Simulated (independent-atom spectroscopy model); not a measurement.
Simulated for a thin foil from relativistic binary-encounter-Bethe cross sections with tabulated yields, Coster-Kronig feeding and branching; no absorption or detector response. Only a fixed set of main lines is modelled (Kα, Kβ; from Sc Lℓ, Lη, Lα, Lβ1-4,6,15, Lγ1-3; from Gd Mα and Mβ, which are rough), and Siegbahn partners within 80 eV are merged at their weighted mean. Lines under 0.5 % are left out. Conditions: 200 keV beam, spectrum up to 20 keV.

Problem. Every element of the compound shows at least one peak. Which elements are present, and in what ratio?

```tsv
energy (keV)	relative intensity
1.482	0.78
1.694	19.0
1.752	8.2
1.823	1.1
3.335	3.8
3.606	1.3
3.768	100.0
4.029	45.1
4.101	18.5
4.173	0.79
4.302	13.3
4.572	6.1
4.829	3.9
13.375	11.8
14.958	1.8
```

In this model the signal per atom, relative to the largest, is 1.00 for the peak at 1.694, 0.876 for the peak at 3.768.

Solution. RbTe₆. Assignments: 1.482 Rb Lℓ, 1.694 Rb Lα1,2, 1.752 Rb Lβ1, 1.823 Rb Lβ3,4, 3.335 Te Lℓ, 3.606 Te Lη, 3.768 Te Lα1,2, 4.029 Te Lβ1, 4.101 Te Lβ3,4, 4.173 Te Lβ6, 4.302 Te Lβ2,15, 4.572 Te Lγ1, 4.829 Te Lγ2,3, 13.375 Rb Kα1,2, 14.958 Rb Kβ1,3. Intensity over signal per atom gives Rb 19.0/1.00 ≈ 19, Te 100.0/0.876 ≈ 110, in the ratio 1 : 6.
